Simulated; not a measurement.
# KAuN4O12: a run for the field gradients

```yaml
crystal:
  lattice:
    - [8.3813724293, 0.0, 0.0]
    - [0.0, 7.14, 0.0]
    - [-5.1438415681, 0.0, 8.6222093411]
  atoms:
    - { symbol: K, position: [0.5, 0.0, 0.5] }
    - { symbol: K, position: [0.5, 0.5, 0.0] }
    - { symbol: Au, position: [0.0, 0.0, 0.0] }
    - { symbol: Au, position: [0.0, 0.5, 0.5] }
    - { symbol: "N", position: [0.6958760589, 0.7476414716, 0.8343546207] }
    - { symbol: "N", position: [0.3041239411, 0.2476414716, 0.6656453793] }
    - { symbol: "N", position: [0.3041239411, 0.2523585284, 0.1656453793] }
    - { symbol: "N", position: [0.6958760589, 0.7523585284, 0.3343546207] }
    - { symbol: "N", position: [0.829306262, 0.1080805888, 0.1737615401] }
    - { symbol: "N", position: [0.170693738, 0.6080805888, 0.3262384599] }
    - { symbol: "N", position: [0.170693738, 0.8919194112, 0.8262384599] }
    - { symbol: "N", position: [0.829306262, 0.3919194112, 0.6737615401] }
    - { symbol: O, position: [0.9295719138, 0.9813542738, 0.2550070764] }
    - { symbol: O, position: [0.0704280862, 0.4813542738, 0.2449929236] }
    - { symbol: O, position: [0.0704280862, 0.0186457262, 0.7449929236] }
    - { symbol: O, position: [0.9295719138, 0.5186457262, 0.7550070764] }
    - { symbol: O, position: [0.7794781208, 0.8925541767, 0.8067566931] }
    - { symbol: O, position: [0.2205218792, 0.3925541767, 0.6932433069] }
    - { symbol: O, position: [0.2205218792, 0.1074458233, 0.1932433069] }
    - { symbol: O, position: [0.7794781208, 0.6074458233, 0.3067566931] }
    - { symbol: O, position: [0.7256363129, 0.2049678396, 0.19780227] }
    - { symbol: O, position: [0.2743636871, 0.7049678396, 0.30219773] }
    - { symbol: O, position: [0.2743636871, 0.7950321604, 0.80219773] }
    - { symbol: O, position: [0.7256363129, 0.2950321604, 0.69780227] }
    - { symbol: O, position: [0.8252694744, 0.1525835083, 0.0401449061] }
    - { symbol: O, position: [0.1747305256, 0.6525835083, 0.4598550939] }
    - { symbol: O, position: [0.1747305256, 0.8474164917, 0.9598550939] }
    - { symbol: O, position: [0.8252694744, 0.3474164917, 0.5401449061] }
    - { symbol: O, position: [0.7578502466, 0.6966299201, 0.9687448662] }
    - { symbol: O, position: [0.2421497534, 0.1966299201, 0.5312551338] }
    - { symbol: O, position: [0.2421497534, 0.3033700799, 0.0312551338] }
    - { symbol: O, position: [0.7578502466, 0.8033700799, 0.4687448662] }
    - { symbol: O, position: [0.5626729343, 0.6821415677, 0.7177325781] }
    - { symbol: O, position: [0.4373270657, 0.1821415677, 0.7822674219] }
    - { symbol: O, position: [0.4373270657, 0.3178584323, 0.2822674219] }
    - { symbol: O, position: [0.5626729343, 0.8178584323, 0.2177325781] }
kpoints:
  mp_grid: { grid: [3, 3, 3] }
scf:
  occupations: { method: fermi_dirac, width: 0.02 }
  max_iter: 80
hamiltonian:
  xc: pbe
  pseudopotentials: { kind: nc }
output:
  forces: true
  stress: true
  populations: true
  efg:
    quadrupole_moments_barn: { K: 0.0603, Au: 0.547, "N": 0.02044, O: -0.02558 }
    contact_densities: true
magnetization:
  spin_polarized: true
  spin_orbit: true
```

```sh
dft run input.yaml --threads 4 --pin off --max-ram 8192MiB --backend cpu --events-out ev --progress --plain --runs-dir out
```

**Question.** What happens when this input is run?

**Answer.** The program refused the input. The input holds spin-orbit coupling on scalar files. The program says:

```
Error: 3 input errors — fix all and re-run
  1. inconsistent input (magnetization.spin_orbit, magnetization.noncollinear): true requires noncollinear: true — spin–orbit coupling acts on 2-spinor wavefunctions; set both flags
  2. inconsistent input (magnetization.spin_orbit, hamiltonian.pseudopotentials.kind): true requires a fully-relativistic hamiltonian.pseudopotentials.kind (nc_fr or paw_fr), or kind: all_electron without datasets and paw, which then solves Dirac's equation on LAPW. paw_fr resolves this project's PAW files (source: dft) by j as it reads them
```

Against a sound input the change was `magnetization`: not typed → {spin_polarized: true, spin_orbit: true}; `hamiltonian.pseudopotentials`: {kind: paw} → {kind: nc}; `scf.max_iter`: not typed → 80.

With the sound settings the run converges and gives V_zz (10²¹ V/m²) K 1.16 (η 0.73), Au -6.51 (η 0.53), N5 1.79 (η 0.76), N9 1.79 (η 0.77), O13 -19.74 (η 0.94), O17 20.6 (η 0.48), among others; a site carries the number of its first atom in the input. These hold for the positions as typed, which a relaxation reached. Spin–orbit coupling is left out, which by the program's warning shifts gradients at and beside heavy atoms such as Au by some per cent, and by up to a factor of two.
